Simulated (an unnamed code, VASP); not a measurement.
RbCl in VASP and in the unnamed code

Contents of INCAR:

```
PREC = Accurate ; ENCUT = 600
EDIFF = 1E-6 ; ISMEAR = -1
SIGMA = 0.05 ; LREAL = F
LASPH = T ; NELM = 100
ALGO = Normal ; ISIF = 3
LWAVE = F ; LCHARG = F
GGA = PE ; IBRION = 2
NSW = 40 ; EDIFFG = -0.01
```

Contents of KPOINTS:

```
regular mesh
0
Gamma
  7 7 7
```

File POSCAR:

```
RbCl
1.0
    3.9359705100      0.0000000000      0.0000000000
    0.0000000000      3.9359705100      0.0000000000
    0.0000000000      0.0000000000      3.9359705100
Rb Cl
1 1
Direct
    0.0000000000      0.0000000000      0.0000000000
    0.5000000000      0.5000000000      0.5000000000
```

input.yaml

```yaml
crystal:
  lattice:
    - [3.93597051, 0.0, 0.0]
    - [0.0, 3.93597051, 0.0]
    - [0.0, 0.0, 3.93597051]
  atoms:
    - { symbol: Rb, position: [0.0, 0.0, 0.0] }
    - { symbol: Cl, position: [0.5, 0.5, 0.5] }
hamiltonian:
  xc: pbe
  pseudopotentials: { kind: paw }
kpoints:
  mp_grid: { grid: [7, 7, 7] }
scf:
  occupations: { method: fermi_dirac, width: 0.05 }
output:
  forces: true
  stress: true
  eigenvalues: true
relax:
  f_tol: 0.01
  max_steps: 40
  cell: { stress_tol: 0.05 }
```

Measurements of this composition are mostly on another form, of space group No. 225.

Alike in both runs: task relaxation of cell and atoms; functional PBE; k mesh 7 × 7 × 7; occupations fermi-dirac, width 0.05 eV; no spin polarisation.

```csv
,VASP,unnamed code
version,VASP 6.6.1,unnamed code
potentials or method,"VASP PAW PBE potentials, release 64 (Rb_sv, Cl)",unnamed-code PAW
plane-wave cutoff (eV),600,420
valence electrons in the cell,16,16
```

```csv
,VASP,unnamed code,unnamed code less VASP
"gap on the k mesh at the Fermi level, each at its own relaxed structure (eV)",4.76,4.78,+0.025
relaxed volume (Å³/atom),32.14,31.96,-0.181
relaxed cell length with the largest relative difference (Å),4.006,3.998,-0.0075
energy change over the relaxation (meV/atom),-5,-4,+0.4
```

Caveats: an odd mesh through Γ misses points on the zone boundary, where band edges often lie (VASP); odd divisions of the mesh miss points on the zone boundary, where band edges often lie, so the gap on the mesh can be too wide (unnamed code); the plane-wave basis is chosen anew once the cell has moved, so the energies of steps on either side of that aren't comparable (unnamed code). A hybrid or GW would open this gap; PBE tends to underestimate it.

Run times:

|  | VASP | unnamed code |
| --- | --- | --- |
| wall time | not given | 2.3 s |
| run on | 1 core | 2 threads |
| processor | AMD EPYC 9R45 (Zen 5) | Arm Neoverse V2 |
| launch command | `mpirun -np 1 vasp_std > vasp.out` | `dft run input.yaml --threads 2 --pin off --max-ram 5632MiB --backend cpu --events-out ev --progress --plain --runs-dir out` |

Each run was timed once on a shared host, so it is rough. The unnamed code's time covers its whole relaxation, of 4 steps. The unnamed code was a development build.
